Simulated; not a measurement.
**TiSi: how the energy converges with the cutoff**

TiSi, Amm2, a = 3.799 Å, b = 3.613 Å, c = 4.279 Å. The structure is a Materials Project entry; whether it is the stable form wasn't checked. The program: r2SCAN, PAW, cutoff varied, Γ-centred 12×16×16 mesh on 2 atoms, Gaussian smearing 0.10 eV; no spin polarisation. Single points at one geometry, the cutoff alone changed; ΔE is the energy at zero smearing over the run at 850 eV. The runs up to 460 eV lie under the cutoff recommended for these PAW datasets.

| cutoff (eV) | ΔE (meV/atom) |
| --- | --- |
| 150 | 11740.70 |
| 200 | 2745.76 |
| 250 | 482.84 |
| 300 | 67.99 |
| 350 | 8.87 |
| 380 | 4.51 |
| 460 | 2.70 |
| 500 | 2.07 |
| 520 | 1.79 |
| 600 | 0.97 |
| 700 | ? |

Problem. Assume ΔE falls exponentially with the cutoff, fit y = ln ΔE against x, the cutoff in eV, to the other rows, and predict the missing value.

Solution. y = 9.371, 7.918, 6.180, 4.219, 2.183, 1.506, 0.993, 0.728, 0.582, -0.030. Means x = 371.0, y = 3.3650; Σ(Δx)² = 197490, ΣΔxΔy = -4242; the slope is their ratio. y = 11.33 − 0.02148 x, a factor of ten per 107 eV. At 700 eV this gives ΔE = 0.02 meV/atom. The run gave 0.47, a ratio of 0.04. Between neighbouring rows the decay runs from a factor of ten per 57 eV to one per 359 eV, so one exponential is only a rough guide.

Time and hardware: 12 of the runs behind this (r2SCAN single point; inputs of 2 atoms) took 9.2 to 47 s of wall time each (median 26 s), on one thread of virtual AMD Turin (Zen 5). Launch command: `dft run input.yaml --threads 1 --pin off --max-ram 2560MiB --backend cpu --events-out ev --progress --plain --runs-dir out`. The hosts were shared, and the program was a development build.
